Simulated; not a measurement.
A plane-wave DFT run (scalar-relativistic PAW potentials unless the input names others): input and command.

```yaml
crystal:
  lattice:
    - [2.6413227788, 0.0, 0.0]
    - [-1.3206613894, 2.287452626, 0.0]
    - [0.0, 0.0, 4.6407816]
  atoms:
    - { symbol: Ir, position: [0.6666666667, 0.3333333333, 0.75] }
    - { symbol: Ir, position: [0.3333333333, 0.6666666667, 0.25] }
basis:
  ecutwfc: 420
kpoints:
  mp_grid: { grid: [18, 18, 12] }
hamiltonian:
  xc: pbe
  hubbard: { sites: [{ species: Ir, l: f, u_eff: 30.0 }] }
scf:
  occupations: { method: gaussian, width: 0.15 }
  max_iter: 80
output:
  forces: true
  eigenvalues: true
  stress: true
```

```bash
dft run input.yaml --threads 1 --pin off --max-ram 2560MiB --backend cpu --events-out ev --progress --plain --runs-dir out
```

Task: What is wrong with this input?

Result: The program refuses it, because of a U on a shell that isn't there (hamiltonian.hubbard: not typed → {"sites": [{"species": "Ir", "l": "f", "u_eff": 30.0}]}). Without that key it is accepted.

Abridged log:
```
Error: inconsistent input (hamiltonian.hubbard.sites[].l, hamiltonian.hubbard.sites[].shell): hamiltonian.hubbard: the Ir pseudopotential carries no l=3 pseudo-atomic shell — pick an l its table provides
```